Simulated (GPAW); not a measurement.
# TaRu (P4/mmm) in GPAW: equation of state

Aim: energy against volume of TaRu in PBEsol, for its equilibrium volume and stiffness.

Program: GPAW 26.7.0. These are calculated values, not measurements. Logs are shortened: lines on timing, memory, paths and dates and some standing lists are left out, and cuts for length are marked. The log counts tension as positive stress, the text compression.

### 1 The crystal as given

The structure is tetragonal, space group P4/mmm (No. 123). Conventional cell: a = 3.053 Å, b = 3.053 Å, c = 3.389 Å, α = 90.00°, β = 90.00°, γ = 90.00°. Ta (site symmetry 4/mmm) is surrounded by 8 Ru at 2.74 Å and 4 Ta at 3.05 Å. Around Ru (site symmetry 4/mmm) lie 8 Ta at 2.74 Å and 4 Ru at 3.05 Å.

### 2 Equation of state, PBEsol

Contents of run.py:

```python
from ase import Atoms
from ase.eos import EquationOfState
from ase.io import Trajectory
from ase.units import GPa
from gpaw import GPAW, PW, setup_paths

setup_paths.insert(0, '.')

atoms = Atoms(['Ta', 'Ru'],
              cell=[[3.053, 0.0, 0.0],
                    [0.0, 3.053, 0.0],
                    [0.0, 0.0, 3.389]],
              scaled_positions=[[0.5, 0.5, 0.5],
                                [0.0, 0.0, 0.0]],
              pbc=True)

traj = Trajectory('eos.traj', 'w')
volumes, energies = [], []
for x in [0.94, 0.96, 0.98, 1.0, 1.02, 1.04, 1.06]:
    a = atoms.copy()
    a.set_cell(atoms.cell * x**(1 / 3), scale_atoms=True)
    calc = GPAW(mode=PW(600),
                xc='PBEsol',
                kpts={'size': (9, 9, 8), 'gamma': True},
                occupations={'name': 'fermi-dirac', 'width': 0.05},
                nbands=28,
                convergence={'density': 1e-05, 'energy': 1e-05},
                maxiter=150,
                txt=f'eos-{x:.2f}.txt')
    a.calc = calc
    energies.append(a.get_potential_energy(force_consistent=True))
    volumes.append(a.get_volume())
    p = -a.get_stress()[:3].mean() / GPa
    calc.write(f'eos-{x:.2f}.gpw')
    traj.write(a)
    print(f'{x:.2f} {volumes[-1]:10.4f} A^3 {energies[-1]:14.6f} eV {p:9.3f} GPa', flush=True)

v0, e0, B = EquationOfState(volumes, energies, eos='birchmurnaghan').fit()
print(f'V0 = {v0:.4f} A^3, E0 = {e0:.6f} eV, B0 = {B / GPa:.2f} GPa')
```

Potentials or basis: PAW data sets generated in the run's folder for this functional, pw.

On the command line:

```console
$ gpaw-setup -f PBEsol Ru Ta
$ OMP_NUM_THREADS=1 python run.py
```

The log of the run:

```text
__  _  _
 | _ |_)|_||  |
 |__||  | ||/\| - 26.7.0

Input parameters:
  mode=PW(ecut=600.0),
  convergence={'density': 1e-05, 'energy': 1e-05},
  kpts=MonkhorstPack(size=(9, 9, 8), gamma=True),
  maxiter=150,
  nbands=28,
  occupations=Occupations(name='fermi-dirac', width=0.05),
  xc=XC(name='PBEsol')

Diagonalizing LCAO Hamiltonian
Converting LCAO to pw mode
   .------.
  /|      |
 * |      |
 | | Ta   |
 | .------.
 |/      /
 Ru-----*

Atoms  # Å, Bohr magnetons
|   | symbol |        x |        y |        z |    initial magnetic moments |
|---|--------|----------|----------|----------|-----------------------------|
| 0 |     Ta | 1.505869 | 1.505869 | 1.671599 | ( 0.0000,  0.0000,  0.0000) |
| 1 |     Ru | 0.000000 | 0.000000 | 0.000000 | ( 0.0000,  0.0000,  0.0000) |

Unit cell  # Å
| periodic |        x |        y |        z |  lengths |    angles |
|----------|----------|----------|----------|----------|-----------|
|      yes | 3.011738 | 0.000000 | 0.000000 | 3.011738 | 90.000000 |
|      yes | 0.000000 | 3.011738 | 0.000000 | 3.011738 | 90.000000 |
|      yes | 0.000000 | 0.000000 | 3.343197 | 3.343197 | 90.000000 |

Number of symmetries: 16
Symmetry operations  # r_c * U_cc + t_c -> r_c
|    | kind |            matrix            |
|----|------|------------------------------|
|  0 |  E   |  1, 0, 0,  0, 1, 0,  0, 0, 1 |
|  1 |  σ   |  1, 0, 0,  0, 1, 0,  0, 0,-1 |
|  2 |  σ   |  1, 0, 0,  0,-1, 0,  0, 0, 1 |
|  3 |  C2  |  1, 0, 0,  0,-1, 0,  0, 0,-1 |
|  4 |  σ   |  0, 1, 0,  1, 0, 0,  0, 0, 1 |
|  5 |  C2  |  0, 1, 0,  1, 0, 0,  0, 0,-1 |
|  6 |  C4  |  0, 1, 0, -1, 0, 0,  0, 0, 1 |
|  7 |  S4  |  0, 1, 0, -1, 0, 0,  0, 0,-1 |
|  8 |  C4  |  0,-1, 0,  1, 0, 0,  0, 0, 1 |
|  9 |  S4  |  0,-1, 0,  1, 0, 0,  0, 0,-1 |
| 10 |  σ   |  0,-1, 0, -1, 0, 0,  0, 0, 1 |
| 11 |  C2  |  0,-1, 0, -1, 0, 0,  0, 0,-1 |
| 12 |  σ   | -1, 0, 0,  0, 1, 0,  0, 0, 1 |
| 13 |  C2  | -1, 0, 0,  0, 1, 0,  0, 0,-1 |
| 14 |  C2  | -1, 0, 0,  0,-1, 0,  0, 0, 1 |
| 15 |  i   | -1, 0, 0,  0,-1, 0,  0, 0,-1 |

BZ-sampling:
  Number of BZ points: 648
  Number of IBZ points: 75

  Monkhorst-Pack size: [9, 9, 8]
  Monkhorst-Pack shift: [0.0, 0.0, 0.0625]

K-points  # in reciprocal-cell coordinates
|     |                                coordinates |     weight |
|-----|--------------------------------------------|------------|
|   0 | (  0.00000000,   0.00000000,   0.00000000) | 0.00154321 |
|   1 | (  0.00000000,   0.00000000,   0.12500000) | 0.00308642 |
|   2 | (  0.00000000,   0.00000000,   0.25000000) | 0.00308642 |
|   3 | (  0.00000000,   0.00000000,   0.37500000) | 0.00308642 |
|   4 | (  0.00000000,   0.00000000,   0.50000000) | 0.00154321 |
|   5 | (  0.11111111,   0.00000000,   0.00000000) | 0.00617284 |
|   6 | (  0.11111111,   0.00000000,   0.12500000) | 0.01234568 |
|   7 | (  0.11111111,   0.00000000,   0.25000000) | 0.01234568 |
|   8 | (  0.11111111,   0.00000000,   0.37500000) | 0.01234568 |
|   9 | (  0.11111111,   0.00000000,   0.50000000) | 0.00617284 |
| ... |                                            |            |
|  74 | (  0.44444444,   0.44444444,   0.50000000) | 0.00617284 |

Plane wave coefficients: 1032
Cutoff: 600.0 eV

Spin-components: 1 (collinear spins)
Bands:           28
Projectors:      12
Spin-degeneracy: 2
Datatype:        complex128

Parallelization:
  kpt:    1
  domain: 1
  band:   1

Density:
  Valence electrons: 29.0
  Components: 1
  Grid points: [18 18 20]
  Charge: 0.0  # |e|

Potential:
  Grid points: [18 18 20]

species:
  Ta:
    name:    Tantalum
    Z:       73.0
    valence: 13
    core:    60
    charge:  0.0  # [|e|]
    compensation charges:
      type: gauss
      rc: 0.42  # [Å]
      lmax: 2
    cutoffs:
      filter: 2.36  # [Å]
      core: 3.45  # [Å]
    projectors
    | kind |    occ | energy [eV] | rcut [Å] |
    |------|--------|-------------|----------|
    |   5s |  2.000 |     -72.818 |    1.365 |
    |   6s |  2.000 |      -5.457 |    1.365 |
    |   5p |  6.000 |     -39.444 |    1.349 |
    |   6p |  0.000 |      -1.369 |    1.349 |
    |   5d |  3.000 |      -3.632 |    1.307 |
    |    d |        |      23.579 |    1.307 |

    Using partial waves for Ta as LCAO basis

  Ru:
    name:    Ruthenium
    Z:       44.0
    valence: 16
    core:    28
    charge:  0.0  # [|e|]
    compensation charges:
      type: gauss
      rc: 0.39  # [Å]
      lmax: 2
    cutoffs:
      filter: 2.16  # [Å]
      core: 1.30  # [Å]
    projectors
    | kind |    occ | energy [eV] | rcut [Å] |
    |------|--------|-------------|----------|
    |   4s |  2.000 |     -76.260 |    1.281 |
    |   5s |  1.000 |      -4.265 |    1.281 |
    |   4p |  6.000 |     -46.387 |    1.286 |
    |   5p |  0.000 |      -0.866 |    1.286 |
    |   4d |  7.000 |      -5.218 |    1.254 |
    |    d |        |      21.994 |    1.254 |

    Using partial waves for Ru as LCAO basis

Reference energy: -547228.179055  # eV

eigensolver:
  PPCG
  Converge bands: occupied
  niter=2

density mixing:
  MSR1-Mixer
  Pratt-step length: 0.05
  Maximum mixing coefficient: 0.75
  Old densities: 10
  SVD Regularization: 0.005
  Good broyden scale: 1.0
  Trust region scale: 1.0
  Backstep threshold: 4.0
  History deletion threshold: 6.0
  Fourier metric: weight=20.0, sigma=0.015

occupation numbers:
  Fermi-Dirac:
    width: 0.0500  # eV

poisson solver:
  ecut: 4800.0  # eV

xc functional:
  name: PBEsol with 2 nearest neighbor stencil

convergence criteria:
- Maximum integral of absolute [dens]ity change: 1e-05 electrons / valence electron
- Maximum [total energy] change in last 3 cyles: 1e-05 eV / valence electron
- Maximum integral of absolute [eigenst]ate change: 4e-08 eV^2 / valence electron
maximum number of iterations: 150

SCF iterations
|iter     | |      energy | eigst |  dens |
|---------|-|-------------|-------|-------|
|iter:   1| |  -22.863209 | +0.14 |       |
|iter:   2| |  -22.397919 | -2.67 | -1.09 |
|iter:   3| |  -21.696058 | -2.13 | -1.16 |
|iter:   4| |  -21.545115 | -2.44 | -1.48 |
|iter:   5| |  -21.543668 | -3.88 | -2.06 |
|iter:   6| |  -21.544449 | -4.29 | -2.39 |
|iter:   7| |  -21.544447 | -6.03 | -3.46 |
|iter:   8| |  -21.544447c| -7.49c| -3.96 |
|iter:   9| |  -21.544447c| -8.19c| -4.43 |
|iter:  10| |  -21.544447c| -8.93c| -5.27c|

Converged in 10 steps
Energy contributions relative to reference atoms: (reference = -547228.179055)

Energy contributions:
  Kinetic:          10.544725
  Coulomb:         -14.013306
  Zero:             -0.417706
  External:          0.000000
  Xc:              -17.647583
  Entropy:          -0.021155
  Spinorbit:         0.000000
  ----------------------------
  Free energy:     -21.555025
  Extrapolated:    -21.544447

dipole moment: (-10.546499, -10.546499, -11.707201)  # |e|*Ang

Fermi level: 13.786
Eigenvalues  # (at kpt = [0.000, 0.000, 0.000])
| band index |      eig [eV] | occ [0-2] |
|------------|---------------|-----------|
|          0 |       -59.158 |     2.000 |
|        ... |               |           |
|          6 |       -20.855 |     2.000 |
|          7 |       -20.855 |     2.000 |
|          8 |         4.906 |     2.000 |
|          9 |         7.576 |     2.000 |
|         10 |         7.820 |     2.000 |
|         11 |        11.284 |     2.000 |
|         12 |        11.284 |     2.000 |
|         13 |        12.191 |     2.000 |
|         14 |        14.192 |     0.001 |
|         15 |        15.601 |     0.000 |
|         16 |        18.299 |     0.000 |
|         17 |        18.428 |     0.000 |
|         18 |        18.428 |     0.000 |
|         19 |        20.546 |     0.000 |
|         20 |        23.431 |     0.000 |
|         21 |        23.431 |     0.000 |
|        ... |               |           |
|         27 |        35.545 |     0.000 |

No gap
No difference between direct/indirect transitions

Stress tensor  # eV/Ang^3
|         x |         y |         z |
|-----------|-----------|-----------|
| -0.037180 |  0.000000 |  0.000000 |
|  0.000000 | -0.037180 |  0.000000 |
|  0.000000 |  0.000000 | -0.042242 |

# Writing to eos-0.96.gpw (mode='')
```

Run time: 4.1 min. Hardware: 1 thread of Arm Neoverse V2, shared host; peak memory 0.35 GiB.

Results:

```yaml
Equilibrium_volume: 15.51 Å³/atom
Bulk_modulus_at_fixed_shape_and_positions: 272 GPa
Pressure_derivative_of_the_bulk_modulus: 4.3
```

Energy against volume, from the lowest point:
```csv
volume (Å³/atom),energy (meV/atom)
14.846,25.60
15.162,6.66
15.478,0.00
15.794,4.38
16.110,18.65
16.426,41.81
16.742,72.95
```

Caveat: the cell was scaled at fixed shape and fractional positions, which overstates the stiffness of a crystal with free parameters, most of all of layers and chains.
